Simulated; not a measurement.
A plane-wave DFT run (scalar-relativistic PAW potentials unless the input names others): input and command.

```yaml
crystal:
  lattice:
    - [1.5807446014, -5.6123842668, 0.0]
    - [1.5807446014, 5.6123842668, 0.0]
    - [0.0, 0.0, 5.0074478284]
  atoms:
    - { symbol: Mo, position: [0.9066659498, 0.0933340502, 0.4983799544] }
    - { symbol: Mo, position: [0.0933340502, 0.9066659498, 0.9983799544] }
    - { symbol: P, position: [0.5694043857, 0.4305956143, 0.3800141993] }
    - { symbol: P, position: [0.4305956143, 0.5694043857, 0.8800141993] }
    - { symbol: P, position: [0.2981364861, 0.7018635139, 0.1966068563] }
    - { symbol: P, position: [0.7018635139, 0.2981364861, 0.6966068563] }
basis:
  ecutwfc: 420
kpoints:
  mp_grid: { grid: [12, 12, 8] }
hamiltonian:
  xc: lda
scf:
  occupations: { method: gaussian, width: 0.1 }
  max_iter: 3
output:
  forces: true
  eigenvalues: true
  stress: true
```

```bash
dft run input.yaml --threads 2 --pin off --max-ram 5120MiB --backend cpu --events-out ev --progress --plain --runs-dir out
```

Abridged log:
```
Basis set: ecut = 420 eV, 1751 PW (Γ)
Bands: 30, of which v1, the nominal top of the filled ones, is band 24 counted from 1 (23 counted from 0)
Symmetry: 4 space group operations
k-points: 215 of 1152 (time reversal used)
SCF iter   1: F=—  HF=-12593.373375 eV  |F-HF|=—  |Δ(HF+E_count)|=         —  Δρ=7.90e-3  dr2=3.65e-2  ethr=1.77e-3  ⟨swp⟩=4.9  Hψ=66503  notcnv=0
SCF iter   2: F=—  HF=-12593.369018 eV  |F-HF|=—  |Δ(HF+E_count)|=   4.36e-3  Δρ=4.41e-3  dr2=1.19e-2  ethr=7.61e-5  ⟨swp⟩=3.6  Hψ=33674  notcnv=0
SCF iter   3: F=—  HF=-12593.366917 eV  |F-HF|=—  |Δ(HF+E_count)|=   2.10e-3  Δρ=4.41e-4  dr2=2.06e-4  ethr=2.48e-5  ⟨swp⟩=3.8  Hψ=34235  notcnv=0
```

Problem. What should be changed?

Solution. The fault is too few SCF iterations (scf.max_iter: not typed → 3, the first being the value of the sound run). Setting it back cures it. The log, from which this was withheld above, says: «Error: did not converge after 3 iterations: dr2 = 2.06e-4 (threshold 1.00e-7), under the density mixer `msr1`, which `scf.mixing.algorithm: auto` chose by the deck's other keys (type `scf.mixing.algorithm: msr1` to keep it); raise `scf.max_iter`, which need not help a stalled SCF, or adjust the mixing (`scf.mixing`) or, under a smearing, its width (`scf.occupations.width` …» The run stopped without converging. A reference run from the same start on usual settings converged with pressure -8.19 GPa, largest force 0.158 eV/Å, no gap on the mesh.

The run took 23 s on 2 threads of Arm Neoverse V2 (shared host), peak memory 0.62 GiB.